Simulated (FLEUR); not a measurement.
# CaF2 (Fluorite) (P1) in FLEUR: convergence with minDistance

Aim: find how far minDistance must go before the results for CaF2 (Fluorite) settle, at PBE. This setting moves, with any that are tied to it; all else stays.

Program: FLEUR MaX-R8.1 (later development tree). These are calculated values, not measurements. Logs are shortened: lines on timing, memory, paths and dates and some standing lists are left out, and cuts for length are marked.

## Step 1: The cell of the first run

The typed cell holds 3 atoms: a = 3.862 Å, b = 3.862 Å, c = 3.862 Å, α = 60.00°, β = 60.00°, γ = 60.00°.

The cell isn't the ideal one: atoms moved at random.

## Step 2: With minDistance 1e-06

inp.xml reads:

```xml
<?xml version="1.0" encoding="UTF-8" standalone="no"?>
<fleurInput fleurInputVersion="0.39">
   <comment>
      CaF2                                                                                                
   </comment>
   <calculationSetup>
      <cutoffs Kmax="4.38" Gmax="13.6" GmaxXC="13.6" numbands="0"/>
      <scfLoop itmax="60" minDistance="0.000001" maxIterBroyd="15" imix="Anderson" alpha="0.05" precondParam="0.0" spinf="2.0" sdNocoIR="T"/>
      <coreElectrons ctail="T" frcor="F" kcrel="0" coretail_lmax="0"/>
      <xcFunctional name="pbe" relativisticCorrections="F"/>
      <magnetism jspins="1"/>
      <soc l_soc="F" theta="0.0" phi="0.0" spav="F"/>
      <expertModes spex="0" secvar="F"/>
      <geometryOptimization l_f="T" forcealpha="1.0" forcemix="BFGS" epsdisp="0.0005" epsforce="0.0002"/>
      <ldaU l_linMix="F" mixParam="0.05" spinf="1.0"/>
   </calculationSetup>
   <cell>
      <bzIntegration valenceElectrons="24.0" mode="hist" fermiSmearingEnergy="0.00183747">
         <kPointListSelection listName="default-1"/>
         <!-- k-points included here -->
         <xi:include xmlns:xi="http://www.w3.org/2001/XInclude" href="kpts.xml"> </xi:include>
      </bzIntegration>
      <!-- symmetry operations included here -->
      <xi:include xmlns:xi="http://www.w3.org/2001/XInclude" href="sym.xml"> </xi:include>
      <bulkLattice scale="1.0">
         <bravaisMatrix>
            <row-1>    0.0000000000000000     5.1608420462825997     5.1608420462825997</row-1>
            <row-2>    5.1608420462825997     0.0000000000000000     5.1608420462825997</row-2>
            <row-3>    5.1608420462825997     5.1608420462825997     0.0000000000000000</row-3>
         </bravaisMatrix>
      </bulkLattice>
   </cell>
   <atomSpecies>
      <species name="Calcium (Ca)" element="Ca" atomicNumber="20">
         <mtSphere radius="2.24" gridPoints="751" logIncrement="0.016"/>
         <atomicCutoffs lmax="9" lnonsphr="9"/>
         <electronConfig flipSpins="F">
            <coreConfig>(1s1/2) (2s1/2) (2p1/2) (2p3/2)</coreConfig>
            <valenceConfig>(3s1/2) (3p1/2) (3p3/2) (4s1/2)</valenceConfig>
         </electronConfig>
         <energyParameters s="4" p="3" d="3" f="4"/>
         <lo type="SCLO" l="0" n="3" eDeriv="0"/>
         <lo type="HELO" l="1" n="4" eDeriv="0"/>
         <lo type="HELO" l="1" n="4" eDeriv="1"/>
         <lo type="SCLO" l="2" n="3" eDeriv="2"/>
         <lo type="SCLO" l="3" n="4" eDeriv="2"/>
      </species>
      <species name="Fluorine (F)" element="F" atomicNumber="9">
         <mtSphere radius="1.72" gridPoints="573" logIncrement="0.019"/>
         <atomicCutoffs lmax="8" lnonsphr="8"/>
         <electronConfig flipSpins="F">
            <coreConfig>(1s1/2)</coreConfig>
            <valenceConfig>(2s1/2) (2p1/2) (2p3/2)</valenceConfig>
            <stateOccupation state="(2p1/2)" spinUp="0.833333" spinDown="0.833333"/>
            <stateOccupation state="(2p3/2)" spinUp="1.666667" spinDown="1.666667"/>
         </electronConfig>
         <energyParameters s="2" p="2" d="3" f="4"/>
         <lo type="SCLO" l="0" n="2" eDeriv="2"/>
         <lo type="SCLO" l="1" n="2" eDeriv="2"/>
         <lo type="SCLO" l="2" n="3" eDeriv="2"/>
      </species>
   </atomSpecies>
   <atomGroups>
      <atomGroup species="Calcium (Ca)">
         <relPos label="                   1">.0183600000 -.0073850000 -.0106090000</relPos>
         <force calculate="T" relaxXYZ="TTT"/>
      </atomGroup>
      <atomGroup species="Fluorine (F)">
         <relPos label="                   2">-.2570060000 -.2456750000 -.2419310000</relPos>
         <force calculate="T" relaxXYZ="TTT"/>
      </atomGroup>
      <atomGroup species="Fluorine (F)">
         <relPos label="                   3">.2524690000 .2397480000 .2418440000</relPos>
         <force calculate="T" relaxXYZ="TTT"/>
      </atomGroup>
   </atomGroups>
   <output dos="F" band="F" slice="F">
      <checks vchk="F" cdinf="F"/>
      <bandDOS minEnergy="-.5*Htr" maxEnergy="0.5*Htr" sigma="0.015" storeEVData="T"/>
      <vacuumDOS vacdos="F" integ="F" star="F" nstars="0" locx1="0.0" locy1="0.0" locx2="0.0" locy2="0.0" nstm="0" tworkf="0.0"/>
      <unfoldingBand unfoldBand="F" supercellX="1" supercellY="1" supercellZ="1"/>
      <plotting iplot="0" polar="F">
         <plot TwoD="T" vec1="  1.0  0.0  0.0" vec2="  0.0  1.0  0.0" vec3="  0.0  0.0  1.0" zero="  0.0  0.0  0.0" file="plot"/>
      </plotting>
      <chargeDensitySlicing numkpt="0" minEigenval="0.0" maxEigenval="0.0" nnne="0" pallst="F"/>
      <specialOutput eonly="F"/>
      <moessbauerParams electricFieldGradient="T" isomerShift="T" coreHyperfine="T" valenceHyperfine="T"/>
      <magneticCircularDichroism mcd="F" energyLo="-10.0" energyUp="0.0"/>
   </output>
  <!-- We include the file relax.xml here to enable relaxations (see documentation) -->
  <xi:include xmlns:xi="http://www.w3.org/2001/XInclude" href="relax.xml"> <xi:fallback/> </xi:include>
</fleurInput>
```

crystal.txt reads:

```
CaF2
&input cartesian=F /
0.0000000000  2.7310000000  2.7310000000
2.7310000000  0.0000000000  2.7310000000
2.7310000000  2.7310000000  0.0000000000
1.8897261246
1.0 1.0 1.0

3
20 0.0183600000  -0.0073850000  -0.0106090000
9 0.7429940000  0.7543250000  0.7580690000
9 0.2524690000  0.2397480000  0.2418440000

&kpt div1=4 div2=4 div3=4 gamma=T /
```

Potentials or basis: all-electron, FLAPW.

Command:

```
$ inpgen -f crystal.txt -profile fastHighL
$ # inp.xml edited to the form shown
$ fleur_MPI
```

Wall time 4.1 min (1 thread of Arm Neoverse V2, shared host); peak memory 0.19 GiB.

Results:

| Property | Result |
| --- | --- |
| Free energy | -23958.3252 eV |
| Largest force | 0.414 eV/Å |
| Band gap on the k mesh | 7.26 eV, indirect (least direct gap 7.51 eV) |
| Valence electrons inside the program's atomic spheres | Ca 7.97; F 6.56, 6.55 (radii Ca 2.24, F 1.72 bohr) |

## Step 3: With minDistance 1e-05

inp.xml, as its differences from that of step 2:

```diff
@@ -7,3 +7,3 @@
       <cutoffs Kmax="4.38" Gmax="13.6" GmaxXC="13.6" numbands="0"/>
-      <scfLoop itmax="60" minDistance="0.000001" maxIterBroyd="15" imix="Anderson" alpha="0.05" precondParam="0.0" spinf="2.0" sdNocoIR="T"/>
+      <scfLoop itmax="60" minDistance="0.00001" maxIterBroyd="15" imix="Anderson" alpha="0.05" precondParam="0.0" spinf="2.0" sdNocoIR="T"/>
       <coreElectrons ctail="T" frcor="F" kcrel="0" coretail_lmax="0"/>
```

crystal.txt is that of step 2.

Potentials or basis: all-electron, FLAPW.

Command:

```
$ inpgen -f crystal.txt -profile fastHighL
$ # inp.xml edited to the form shown
$ fleur_MPI
```

It took 3.7 min on 1 thread of Arm Neoverse V2, shared host; peak memory 0.19 GiB.

What came out:

* Free energy: -23958.3252 eV
* Largest force: 0.414 eV/Å
* Band gap on the k mesh: 7.26 eV, indirect (least direct gap 7.51 eV)
* Valence electrons inside the program's atomic spheres: Ca 7.97; F 6.56, 6.55 (radii Ca 2.24, F 1.72 bohr)

## Step 4: With minDistance 0.0001

inp.xml, as its differences from that of step 3:

```diff
@@ -7,3 +7,3 @@
       <cutoffs Kmax="4.38" Gmax="13.6" GmaxXC="13.6" numbands="0"/>
-      <scfLoop itmax="60" minDistance="0.00001" maxIterBroyd="15" imix="Anderson" alpha="0.05" precondParam="0.0" spinf="2.0" sdNocoIR="T"/>
+      <scfLoop itmax="60" minDistance="0.0001" maxIterBroyd="15" imix="Anderson" alpha="0.05" precondParam="0.0" spinf="2.0" sdNocoIR="T"/>
       <coreElectrons ctail="T" frcor="F" kcrel="0" coretail_lmax="0"/>
```

crystal.txt is that of step 3.

Command:

```
$ inpgen -f crystal.txt -profile fastHighL
$ # inp.xml edited to the form shown
$ fleur_MPI
```

It took 3.2 min on 1 thread of Arm Neoverse V2, shared host; peak memory 0.19 GiB.

What came out:

```yaml
Free_energy: -23958.3252 eV
Largest_force: 0.414 eV/Å
Band_gap_on_the_k_mesh: 7.26 eV, indirect (least direct gap 7.51 eV)
Valence_electrons_inside_the_program's_atomic_spheres: Ca 7.97; F 6.56, 6.55 (radii Ca 2.24, F 1.72 bohr)
```

## Step 5: With minDistance 0.001

inp.xml, as its differences from that of step 4:

```diff
@@ -7,3 +7,3 @@
       <cutoffs Kmax="4.38" Gmax="13.6" GmaxXC="13.6" numbands="0"/>
-      <scfLoop itmax="60" minDistance="0.0001" maxIterBroyd="15" imix="Anderson" alpha="0.05" precondParam="0.0" spinf="2.0" sdNocoIR="T"/>
+      <scfLoop itmax="60" minDistance="0.001" maxIterBroyd="15" imix="Anderson" alpha="0.05" precondParam="0.0" spinf="2.0" sdNocoIR="T"/>
       <coreElectrons ctail="T" frcor="F" kcrel="0" coretail_lmax="0"/>
```

crystal.txt is that of step 4.

Command:

```
$ inpgen -f crystal.txt -profile fastHighL
$ # inp.xml edited to the form shown
$ fleur_MPI
```

Wall time 2.8 min (1 thread of Arm Neoverse V2, shared host); peak memory 0.18 GiB.

Results:

| Item | Value |
| --- | --- |
| Free energy | -23958.3252 eV |
| Largest force | 0.414 eV/Å |
| Band gap on the k mesh | 7.26 eV, indirect (least direct gap 7.51 eV) |
| Valence electrons inside the program's atomic spheres | Ca 7.97; F 6.56, 6.55 (radii Ca 2.24, F 1.72 bohr) |

## Step 6: With minDistance 0.01

inp.xml, as its differences from that of step 5:

```diff
@@ -7,3 +7,3 @@
       <cutoffs Kmax="4.38" Gmax="13.6" GmaxXC="13.6" numbands="0"/>
-      <scfLoop itmax="60" minDistance="0.001" maxIterBroyd="15" imix="Anderson" alpha="0.05" precondParam="0.0" spinf="2.0" sdNocoIR="T"/>
+      <scfLoop itmax="60" minDistance="0.01" maxIterBroyd="15" imix="Anderson" alpha="0.05" precondParam="0.0" spinf="2.0" sdNocoIR="T"/>
       <coreElectrons ctail="T" frcor="F" kcrel="0" coretail_lmax="0"/>
```

crystal.txt is that of step 5.

Potentials or basis: all-electron, FLAPW.

Command:

```
$ inpgen -f crystal.txt -profile fastHighL
$ # inp.xml edited to the form shown
$ fleur_MPI
```

Wall time 2.8 min (1 thread of Arm Neoverse V2, shared host); peak memory 0.18 GiB.

What came out:

* Free energy: -23958.3252 eV
* Largest force: 0.414 eV/Å
* Band gap on the k mesh: 7.26 eV, indirect (least direct gap 7.51 eV)
* Valence electrons inside the program's atomic spheres: Ca 7.97; F 6.56, 6.55 (radii Ca 2.24, F 1.72 bohr)

## Step 7: With minDistance 0.03

inp.xml, as its differences from that of step 6:

```diff
@@ -7,3 +7,3 @@
       <cutoffs Kmax="4.38" Gmax="13.6" GmaxXC="13.6" numbands="0"/>
-      <scfLoop itmax="60" minDistance="0.01" maxIterBroyd="15" imix="Anderson" alpha="0.05" precondParam="0.0" spinf="2.0" sdNocoIR="T"/>
+      <scfLoop itmax="60" minDistance="0.03" maxIterBroyd="15" imix="Anderson" alpha="0.05" precondParam="0.0" spinf="2.0" sdNocoIR="T"/>
       <coreElectrons ctail="T" frcor="F" kcrel="0" coretail_lmax="0"/>
```

crystal.txt is that of step 6.

Command:

```
$ inpgen -f crystal.txt -profile fastHighL
$ # inp.xml edited to the form shown
$ fleur_MPI
```

It took 2.8 min on 1 thread of Arm Neoverse V2, shared host; peak memory 0.18 GiB.

Results:

```
Free energy                                           : -23958.3252 eV
Largest force                                         : 0.414 eV/Å
Band gap on the k mesh                                : 7.26 eV, indirect (least direct gap 7.51 eV)
Valence electrons inside the program's atomic spheres : Ca 7.97; F 6.56, 6.55 (radii Ca 2.24, F 1.72 bohr)
```

## Step 8: With minDistance 0.1

inp.xml, as its differences from that of step 7:

```diff
@@ -7,3 +7,3 @@
       <cutoffs Kmax="4.38" Gmax="13.6" GmaxXC="13.6" numbands="0"/>
-      <scfLoop itmax="60" minDistance="0.03" maxIterBroyd="15" imix="Anderson" alpha="0.05" precondParam="0.0" spinf="2.0" sdNocoIR="T"/>
+      <scfLoop itmax="60" minDistance="0.1" maxIterBroyd="15" imix="Anderson" alpha="0.05" precondParam="0.0" spinf="2.0" sdNocoIR="T"/>
       <coreElectrons ctail="T" frcor="F" kcrel="0" coretail_lmax="0"/>
```

crystal.txt is that of step 7.

Potentials or basis: all-electron, FLAPW.

Command:

```
$ inpgen -f crystal.txt -profile fastHighL
$ # inp.xml edited to the form shown
$ fleur_MPI
```

What it wrote:

```text
Welcome to FLEUR        (www.flapw.de)
      MaX-Release 8.1          (www.max-centre.eu)

 ========== k-point set info ==========
 Selected k-point list: default-1
 k-point list type: mesh
 4 x 4 x 4
 Number of k points: 36

 ------------Calculation Setup---------------------------
 Number of MPI-tasks      :            1
 Number of PE/node        :            1
 Number of OMP-threads    :            1
 Most efficient MPI parallelization for:
           1           2           3           4           6           9          12          18          36
 Additional eigenvalue parallelization possible
 Number of basis functions:          504
 Approximate size of matrices (H+S) per k-point:         0.008 GB
 --------------------------------------------------------
 Iteration:     1   Distance:      16.75126509 me/bohr^3
 Iteration:     2   Distance:      14.30769061 me/bohr^3
 Iteration:     3   Distance:       4.60160703 me/bohr^3
 Iteration:     4   Distance:       4.99511026 me/bohr^3
 Iteration:     5   Distance:       0.64308806 me/bohr^3
 Iteration:     6   Distance:       1.14824786 me/bohr^3
 Iteration:     7   Distance:       0.15085529 me/bohr^3
 Iteration:     8   Distance:       0.09747199 me/bohr^3
 Iteration:     9   Distance:       0.02921953 me/bohr^3
 Iteration:    10   Distance:       0.01868238 me/bohr^3
 Iteration:    11   Distance:       0.00568103 me/bohr^3
 Iteration:    12   Distance:       0.00448700 me/bohr^3
 Iteration:    13   Distance:       0.00063886 me/bohr^3
 Reset of history

 ********************************************************************
 Run finished successfully
 Stop message:
   Structural relaxation: new displacements generated
 ********************************************************************
```

out.xml (last iteration):

```text
<iteration numberForCurrentRun="   14" overallNumber="   14">
         <energyParameters units="Htr">
            <atomicEP atomType="1" spin="1" branch="4s" branchLowest="-1.17" branchHighest="3.19" value="0.1428514056"/>
            <atomicEP atomType="1" spin="1" branch="3p" branchLowest="-11.84" branchHighest="-0.39" value="-0.5828899281"/>
            <atomicEP atomType="1" spin="1" branch="3d" branchLowest="-9.99" branchHighest="0.79" value="0.2804510230"/>
            <atomicEP atomType="1" spin="1" branch="4f" branchLowest="-9.99" branchHighest="3.32" value="0.5026845038"/>
            <loAtomicEP atomType="1" spin="1" branch="3s" branchLowest="-14.77" branchHighest="-1.17" value="-1.2821608395"/>
            <heloAtomicEP atomType="1" spin="1" branch="4p" branchLowest="2.26" branchHighest="2.26" value="2.2627141731"/>
            <heloAtomicEP atomType="1" spin="1" branch="4p" branchLowest="2.26" branchHighest="2.26" value="2.2627141731"/>
            <loAtomicEP atomType="1" spin="1" branch="3d" branchLowest="-9.99" branchHighest="0.79" value="0.2803564671"/>
            <loAtomicEP atomType="1" spin="1" branch="4f" branchLowest="-9.99" branchHighest="3.32" value="0.5026871153"/>
            <atomicEP atomType="2" spin="1" branch="2s" branchLowest="-23.88" branchHighest="-0.31" value="-0.6841581259"/>
            <atomicEP atomType="2" spin="1" branch="2p" branchLowest="-9.99" branchHighest="0.42" value="-0.0234068351"/>
            <atomicEP atomType="2" spin="1" branch="3d" branchLowest="-9.99" branchHighest="4.12" value="0.4408688675"/>
            <atomicEP atomType="2" spin="1" branch="4f" branchLowest="-9.99" branchHighest="7.17" value="0.6017869467"/>
            <loAtomicEP atomType="2" spin="1" branch="2s" branchLowest="-23.88" branchHighest="-0.31" value="-0.6841581259"/>
            <loAtomicEP atomType="2" spin="1" branch="2p" branchLowest="-9.99" branchHighest="0.42" value="-0.0240147814"/>
            <loAtomicEP atomType="2" spin="1" branch="3d" branchLowest="-9.99" branchHighest="4.12" value="0.4408694074"/>
            <atomicEP atomType="3" spin="1" branch="2s" branchLowest="-23.88" branchHighest="-0.31" value="-0.6839700252"/>
            <atomicEP atomType="3" spin="1" branch="2p" branchLowest="-9.99" branchHighest="0.42" value="-0.0232038890"/>
            <atomicEP atomType="3" spin="1" branch="3d" branchLowest="-9.99" branchHighest="4.12" value="0.4411390340"/>
            <atomicEP atomType="3" spin="1" branch="4f" branchLowest="-9.99" branchHighest="7.17" value="0.6020572572"/>
            <loAtomicEP atomType="3" spin="1" branch="2s" branchLowest="-23.88" branchHighest="-0.31" value="-0.6839700252"/>
            <loAtomicEP atomType="3" spin="1" branch="2p" branchLowest="-9.99" branchHighest="0.42" value="-0.0238119431"/>
            <loAtomicEP atomType="3" spin="1" branch="3d" branchLowest="-9.99" branchHighest="4.12" value="0.4411395734"/>
         </energyParameters>
         <eigenvalues>
            <eigenvaluesAt spin="1" ikpt="1" k_x="0.00000000" k_y="0.00000000" k_z="0.00000000">
                      -1.2824239734       -0.6911086925       -0.6626895765       -0.5819663472       -0.5816762702
                      -0.5816312439       -0.0372271966       -0.0358354680       -0.0339848656        0.0314872505
                       0.0325651421        0.0326968034        0.3088669901        0.3788748482        0.3790733200
                       0.4501280260        0.4546692521        0.4587970862        0.6625507988
[... 57 lines left out ...]
            <coreIsomerShift atomType="3" isTotal="441.13596">
               <shell n="1" l="0" isomerShift="441.13596"/>
            </coreIsomerShift>
            <isomerShift atomType="1" nucleusRadius="0.0000808" averageDensity="6180.06506"/>
            <isomerShift atomType="2" nucleusRadius="0.0000630" averageDensity="464.51944"/>
            <isomerShift atomType="3" nucleusRadius="0.0000630" averageDensity="464.51905"/>
            <electricFieldGradient atomType="1" VXX="0.00733" VYY="0.10018" VZZ="-0.10751" asymParam="0.86368">
            </electricFieldGradient>
            <electricFieldGradient atomType="2" VXX="-0.00153" VYY="-0.00980" VZZ="0.01132" asymParam="0.73055">
            </electricFieldGradient>
            <electricFieldGradient atomType="3" VXX="0.00613" VYY="0.01529" VZZ="-0.02142" asymParam="0.42789">
            </electricFieldGradient>
         </moessbauerParams>
         <totalEnergy                                    value="     -880.4522101013" units="Htr">
            <sumOfEigenvalues                            value="     -494.2248855802">
               <coreElectrons value="-485.4376312142"/>
               <valenceElectrons value="-8.7872543660"/>
            </sumOfEigenvalues>
            <densityCoulombPotentialIntegral value="-1306.1106399799"/>
            <densityEffectivePotentialIntegral value="-1379.8836913179"/>
            <chargeDenXCDenIntegral value="-57.1100679013"/>
            <FockExchangeEnergyValence value="0.0000000000"/>
            <FockExchangeEnergyCore value="0.0000000000"/>
            <atomTypeDependentContributions atomType="1">
               <electronNucleiInteractionDifferentMTs value="803.0166594605"/>
               <MadelungTerm value="-9.7061497216"/>
            </atomTypeDependentContributions>
            <atomTypeDependentContributions atomType="2">
               <electronNucleiInteractionDifferentMTs value="119.3663842685"/>
               <MadelungTerm value="-2.2448872063"/>
            </atomTypeDependentContributions>
            <atomTypeDependentContributions atomType="3">
               <electronNucleiInteractionDifferentMTs value="119.3642811370"/>
               <MadelungTerm value="-2.2472661540"/>
            </atomTypeDependentContributions>
            <tkbTimesEntropy value="0.0000000000"/>
            <freeEnergy value="-880.4522101013"/>
            <extrapolationTo0K value="-880.4522101013"/>
         </totalEnergy>
         <totalForcesOnRepresentativeAtoms units="Htr/bohr">
            <forceTotal atomType="1" x="-0.092864" y="0.040002" z="0.056640" F_x="0.00362362" F_y="-0.00298039" F_z="-0.00417703"/>
            <forceTotal atomType="2" x="-2.516458" y="-2.574935" z="-2.594257" F_x="-0.00791978" F_y="0.00051185" F_z="0.00129793"/>
            <forceTotal atomType="3" x="2.485420" y="2.551071" z="2.540254" F_x="0.00427171" F_y="0.00250407" F_z="0.00291016"/>
         </totalForcesOnRepresentativeAtoms>
      </iteration>
```

Run time: 2.8 min. Hardware: 1 thread of Arm Neoverse V2, shared host; peak memory 0.18 GiB.

Results:

```yaml
Free_energy: -23958.3252 eV
Largest_force: 0.414 eV/Å
Band_gap_on_the_k_mesh: 7.26 eV, indirect (least direct gap 7.51 eV)
Valence_electrons_inside_the_program's_atomic_spheres: Ca 7.97; F 6.56, 6.55 (radii Ca 2.24, F 1.72 bohr)
```

## Step 9: Summary

```csv
minDistance,"energy less the tightest run, at zero smearing (meV/atom)",SCF cycles,CPU time (s),peak memory (GiB)
1e-06,0.00,21,250,0.19
1e-05,0.00,19,220,0.19
0.0001,0.00,16,190,0.19
0.001,0.00,14,170,0.18
0.01,0.00,14,170,0.18
0.03,0.00,14,170,0.18
0.1,0.00,14,170,0.18
```

Against the tightest run, the energy stays within 1 meV/atom from 1e-06 on. The tightest run that finished is the yardstick and may itself not be fully converged.

Caveats: all runs use coarse meshes.
